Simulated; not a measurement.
Crystal: MnPt.

```
Pt Mn
1.0
     2.83000    0.00000    0.00000
     0.00000    2.83000    0.00000
     0.00000    0.00000    3.66000
Pt Mn
1 1
Direct
  0.50000 0.50000 0.50000
  0.00000 0.00000 0.00000
```

Base run:

* Program: an electronic-structure code
* Functional: PBE
* Potentials or basis: built-in PAW
* Cutoff: 420 eV (not typed: the program's choice for these potentials)
* k mesh: 8 × 8 × 6
* Occupations: fermi-dirac, width 0.05 eV
* Spin: collinear spin, ferromagnetic start
* Starting moments: [0.0, 8.0] μB
* Fixed moment: 8 μB

Its results: pressure 72.4 GPa; site moments Pt +2.01; Mn +4.85 μB.

Task: The run is repeated on the same cell with these changes: fixed moment from 8 μB to 1 μB; moments at the start from [0.0, 8.0] to [0.0, 1.0]. What comes out?

Result: Pressure -17.0 GPa; site moments Pt -0.13; Mn +1.15 μB.

Caveats: the total moment is fixed, so each spin has its own Fermi level; the thresholds are loose for stress; the pressure on the cell as given is tens of GPa (some runs).

Time and hardware: of two timed runs behind this (PBE single point; inputs of 2 atoms), the shorter needed 3.1 s of wall time and the longer 3.7 s, on 2 threads of Arm Neoverse V1. The hosts were shared, so the times are rough. The program was a development build.
